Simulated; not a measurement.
Superlattices of relaxed bulk TaC (Fm-3m, 11.20 Å³/atom, gap on the mesh 0.00 eV) and TiC in the same structure; m/n counts planes of the exchanged element, first for TaC. Cell and atoms are relaxed, and the formation energy counts from both relaxed end members.

Computed with an electronic-structure code, DFT PBE, scalar-relativistic, plane waves, PAW.

Cutoff 420 eV; k points 12×8×4 on the computed 12-atom cell (Γ-centred); Gaussian smearing, width 0.10 eV; no spin polarisation.

Start (4/2 along [110]):

```xyz
12
Lattice="3.1309 0.0000 0.0000 0.0000 4.4278 0.0000 0.0000 0.0000 9.3928" Properties=species:S:1:pos:R:3 pbc="T T T"
Ta    0.0000    0.0000    0.0000
Ta    1.5655    2.2139    1.5655
C     0.0000    2.2139    0.0000
C     1.5655    0.0000    1.5655
Ta    3.1309    0.0000    3.1309
Ta    1.5655    2.2139    4.6964
C     3.1309    2.2139    3.1309
C     1.5655    0.0000    4.6964
Ti    3.1309    0.0000    6.2619
Ti    1.5655    2.2139    7.8273
C     3.1309    2.2139    6.2619
C     1.5655    0.0000    7.8273
```

Task: Give the relaxed structure and its energy.

Result: The free energy falls by 6 meV/atom.

| Item | Value |
| --- | --- |
| formation energy (meV/atom) | -36.3 |
| volume (Å³/atom) | 10.89 |
| gap on the mesh (eV) | 0 |

Relaxed structure:
```
CELL_PARAMETERS angstrom
3.13677 0.00000 0.00000
0.00000 4.44186 0.00000
0.00000 0.00000 9.38042
ATOMIC_POSITIONS crystal
Ta 0.00000 0.00000 0.99491
Ta 0.50000 0.50000 0.16494
C 0.00000 0.50000 0.99617
C 0.50000 0.00000 0.16559
Ta 0.00000 0.00000 0.33506
Ta 0.50000 0.50000 0.50509
C 0.00000 0.50000 0.33441
C 0.50000 0.00000 0.50383
Ti 0.00000 0.00000 0.66970
Ti 0.50000 0.50000 0.83030
C 0.00000 0.50000 0.66932
C 0.50000 0.00000 0.83068
```

Spin-orbit coupling is left out, which matters for the bands of heavy elements.

Small energy differences in metals hang on the k mesh (about 10 mJ/m² or 1 to 2 meV/atom on the mesh of the relaxation).

The run took 2.7 min on 2 threads of Arm Neoverse V2, on a shared host, peak memory 0.89 GiB.